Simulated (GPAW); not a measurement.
# Cu3Pd: band structure with PBEsol

The system is Cu3Pd.

```
Pd Cu
1.0
     3.69000    0.00000    0.00000
     0.00000    3.69000    0.00000
     0.00000    0.00000    3.69000
Pd Cu
1 3
Direct
  0.00000 0.00000 0.00000
  0.50000 0.50000 0.00000
  0.50000 0.00000 0.50000
  0.00000 0.50000 0.50000
```

| Property | Result |
| --- | --- |
| Program | GPAW 26.7.0 |
| Task | band structure |
| Functional | PBEsol |
| Potentials or basis | PAW data sets generated in the run's folder for this functional |
| Cutoff | 600 eV |
| Basis | pw |
| k mesh | 7 × 7 × 7 |
| Occupations | fermi-dirac, width 0.05 eV |
| Spin | no spin polarisation |
| Maxiter | 150 |
| Band path | GXMGRX,MR |
| Band points | 60 |

The pressure is -3.2 GPa. The band gap along the path is none (metal or under the smearing width).

Levels at the corners of the path, in eV from the Fermi level:
```tsv
point	band 20	band 21	band 22	band 23	band 24	band 25	band 26	band 27	band 28	band 29
Γ	-0.84	-0.84	-0.40	-0.40	-0.40	2.04	2.04	2.04	8.28	8.30
X	-1.84	-1.62	-1.49	-1.20	-1.19	-0.43	6.98	6.98	7.15	7.15
M	-1.89	-1.87	-1.59	-1.59	0.01	0.01	1.10	1.23	9.30	10.65
Γ	-0.84	-0.84	-0.40	-0.40	-0.40	2.04	2.04	2.04	8.28	8.30
R	-0.89	-0.89	-0.85	-0.75	-0.75	-0.19	-0.19	-0.19	4.89	4.89
X	-1.84	-1.62	-1.49	-1.20	-1.19	-0.43	6.98	6.98	7.15	7.15
M	-1.89	-1.87	-1.59	-1.59	0.01	0.01	1.10	1.23	9.30	10.65
R	-0.89	-0.89	-0.85	-0.75	-0.75	-0.19	-0.19	-0.19	4.89	4.89
```

It took 100 s on 1 thread of Arm Neoverse V2, on a shared host, peak memory 0.33 GiB.

Caveat: with these Cu and Au data sets, volumes or pressures lay over 1.5 % or 2 GPa off other programs in two to four cells of ten.
